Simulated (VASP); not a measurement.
**HfS2: density of states with LMBJ**

The system is HfS2.

```xyz
3
Lattice="3.6397 0.0000 0.0000 -1.8198 3.1520 0.0000 0.0000 0.0000 6.0556" Properties=species:S:1:pos:R:3 pbc="T T T"
Hf    0.0000    0.0000    0.0000
S     0.0000    2.1014    1.4294
S     1.8198    1.0507    4.6262
```

The cell is a database's computed one.

* Program: VASP 6.6.1
* Task: density of states
* Functional: LMBJ
* Potentials or basis: VASP PAW PBE potentials, release 64 (Hf_pv, S)
* Cutoff: 520 eV
* k mesh: 6 × 6 × 4
* Occupations: tetrahedron
* Spin: spin-orbit coupling, no magnetisation
* Further INCAR settings: ALGO = Normal; EDIFF = 1e-06; NBANDS = 35

```json
{
 "Valence electrons inside the program's atomic spheres": "Hf 8.15; S 4.04"
}
```

Wall time 19 min on 1 thread of Intel(R) Xeon(R) Platinum 8488C (Sapphire Rapids) (shared host), peak memory 0.44 GiB.
